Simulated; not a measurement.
Computed with an electronic-structure code, DFT PBE+D3(BJ), scalar-relativistic, plane waves, PAW. Settings: cutoff 420 eV, Γ-centred meshes spaced at most about 0.3 Å⁻¹ (2π included), Gaussian smearing. No spin polarisation.

Each guess is relaxed in cell and atoms at zero pressure, on a coarse mesh first where it starts far from rest and then on a converged one. The steps can't lower the symmetry of the start, but it can rise. Energies are static (0 K, no zero-point motion).

This guess for SnO2 isn't its lowest structure:

```
Sn O
1.0
     2.96308    0.00000    0.00000
     0.00000    3.06899    0.00000
     0.00000    0.00000    5.25654
Sn O
1 2
Direct
  0.50000 0.50000 0.00000
  0.00000 0.50000 0.74826
  0.00000 0.50000 0.25174
```

Question: What does it relax into?

Answer: Pmmm at 15.9 Å³/atom → Pmmm at 29.9 Å³/atom. Conventional cell: a = 3.023 Å, b = 4.965 Å, c = 5.977 Å. Around Sn lie 4 O at 2.02 Å; O has 2 Sn at 2.02 Å.

```
Sn O
1.0
     3.02327    0.00000    0.00000
     0.00000    4.96467    0.00000
     0.00000    0.00000    5.97696
Sn O
1 2
Direct
  0.50000 0.50000 0.00000
  0.00000 0.50000 0.77572
  0.00000 0.50000 0.22428
```

Question: How far does this end lie above the lowest form of SnO2 relaxed in the same way, and what is that form?

Answer: It lies 0.96 eV/atom above the lowest of the 8 forms computed, a structure that the Crystallography Open Database (COD) lists, of the rutile type. Space group P4_2/mnm (No. 136), tetragonal, a = 4.794 Å, c = 3.230 Å. Sn has 6 O at 2.08 Å; O has 3 Sn at 2.08 Å. That form has 12.4 Å³/atom and a gap of 0.84 eV on its mesh; the guess's end has 1.29 eV. Counting O atoms around Sn (those within 1.25 times the shortest such distance or 1.15 times the sum of covalent radii), the guess's end has Sn 4 and the lowest form has Sn 6.

Kohn–Sham gaps at this level usually fall short of measured ones. Some candidate types were left out of the draw beforehand, so a known form may be missing.
